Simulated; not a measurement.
Structure: WTe2 (P6_3/mmc) from a database structure, at its r2SCAN+rVV10 minimum. The symmetry is P6_3/mmc (No. 194, hexagonal); conventional cell a = 3.539 Å, c = 14.206 Å, 25.68 Å³ an atom. Te is surrounded by 3 W at 2.72 Å; W is surrounded by 6 Te at 2.72 Å.

```
CELL_PARAMETERS angstrom
3.53919 0.00000 0.00000
-1.76960 3.06503 0.00000
0.00000 0.00000 14.20593
ATOMIC_POSITIONS crystal
Te 0.33333 0.66667 0.87667
Te 0.66667 0.33333 0.12333
Te 0.66667 0.33333 0.37667
Te 0.33333 0.66667 0.62333
W 0.33333 0.66667 0.25000
W 0.66667 0.33333 0.75000
```

3 runs of a plane-wave code on this cell differ in the functional (and in the settings that go with it). Levels are in eV from each run's valence top; v1 is the last filled band, c1 the first empty one.

Run A, mean stress -1.0 GPa (compression positive):
```
point     v2     v1    c1    c2
    Γ  -0.89  -0.07  4.15  4.15
    M  -0.99  -0.74  2.78  2.83
    K  -0.29   0.00  1.99  1.99
```

Run B, mean stress +1.2 GPa (compression positive):
```
point     v2     v1    c1    c2
    Γ  -0.76  -0.03  3.05  3.05
    M  -0.90  -0.66  1.73  1.77
    K  -0.24   0.00  1.07  1.07
```

Run C, mean stress -3.6 GPa (compression positive):
```
point     v2     v1    c1    c2
    Γ  -0.60  -0.01  2.94  2.94
    M  -0.74  -0.51  1.61  1.65
    K  -0.25   0.00  0.96  0.96
```

Question: Match the runs to LDA, r2SCAN, PBE0.

Answer: A is PBE0, B is r2SCAN, C is LDA. In order of the gap: LDA 0.85, r2SCAN 0.98, PBE0 1.86 eV.

Calculated for a static, non-magnetic cell.

Spin-orbit coupling is left out, which matters wherever the heavy atoms make up the band edges.

The stress of a hybrid is loosely converged in these runs.

The meshes of the hybrids are coarse, so their gaps aren't converged to the digits shown.

Cost: 6 timed runs behind this (inputs of 6 atoms) needed 3.9 s to 1.8 min of wall time each (median 19 s), on 4 threads of Arm Neoverse V2. Among them: LDA single point, 3.9 s; PBE band structure, 6.9 s; r2SCAN single point, 8.1 s; r2SCAN+rVV10 relaxation, 48 s; PBE0 single point, 1.8 min. Launch command: `dft run input.yaml --threads 4 --pin off --max-ram 5529MiB --backend cpu --events-out ev --progress --plain --runs-dir out`. Each time covers all that its run computed. The hosts were shared, and the program was a development build.
